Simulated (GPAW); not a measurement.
BN: relaxation of cell and atoms with PBEsol+D3(BJ)

The system is BN.

```xyz
4
Lattice="2.4982 0.0000 0.0000 -1.2491 2.1635 0.0000 0.0000 0.0000 6.6357" Properties=species:S:1:pos:R:3 pbc="T T T"
N     1.2491    0.7212    1.6589
N     0.0000    1.4424    4.9768
B     1.2491    0.7212    4.9768
B     0.0000    1.4424    1.6589
```

* Program: GPAW 26.7.0
* Task: relaxation of cell and atoms
* Functional: PBEsol
* Dispersion: D3(BJ)
* Potentials or basis: PAW data sets generated in the run's folder for this functional
* Cutoff: 800 eV
* Basis: pw
* k mesh: 9 × 9 × 3
* Occupations: fermi-dirac, width 0.05 eV
* Spin: no spin polarisation
* Maxiter: 150
* Optimizer: LBFGS
* Fmax: 0.02 eV/Å
* Max steps: 40

The relaxed volume is 8.41 Å³/atom, the relaxed cell is a = 2.499 Å, b = 2.499 Å, c = 6.220 Å, α = 90.00°, β = 90.00°, γ = 120.00° and the space group after relaxing (to 0.05 Å) is P6_3/mmc (No. 194). The energy gained by relaxing is 0.0 meV/atom and the ionic steps are 5. The pressure after relaxing is 0.1 GPa and the largest force after relaxing is 0.010 eV/Å. The band gap on the k mesh is 4.24 eV, indirect (least direct gap 4.42 eV) and the dispersion energy per atom is -0.108 eV.

Forces in eV/Å, atoms in the order of the input:
```
N    0.000  0.000 -0.008
N    0.000  0.000  0.008
B    0.000  0.000 -0.010
B    0.000  0.000  0.010
```

Stress tensor (GPa, compression positive):
```
0.03 0.00 0.00
0.00 0.03 0.00
0.00 0.00 0.20
```

Step by step:
```csv
step,energy change (eV),largest force (eV/Å),pressure (GPa),volume (Å³)
1,0.0000,0.0009,-0.43,35.87
2,-0.0001,0.0007,-0.47,35.86
3,-0.0023,0.0116,-3.06,35.01
4,-0.0025,0.0093,-2.85,34.86
5,-0.0002,0.0096,0.08,33.64
```

Final structure:
```
N B
1.0
     2.49898    0.00000    0.00000
    -1.24949    2.16418    0.00000
     0.00000    0.00000    6.21952
N B
2 2
Direct
  0.66667 0.33333 0.24992
  0.33333 0.66667 0.75008
  0.66667 0.33333 0.75019
  0.33333 0.66667 0.24981
```

Levels at points of the mesh, in eV from the valence-band top:
```tsv
k point	band 5	band 6	band 7	band 8	band 9	band 10	band 11	band 12
(0.00, 0.00, 0.00)	-1.32	-1.32	-1.25	-1.25	5.53	10.97	11.51	11.51
```

Run time: 73 s on 1 thread of Arm Neoverse V2, with other jobs on the host, peak memory 0.22 GiB.

Caveat: the real-space grid changes only in steps as the cell moves; an odd mesh through Γ misses points on the zone boundary, where band edges often lie.
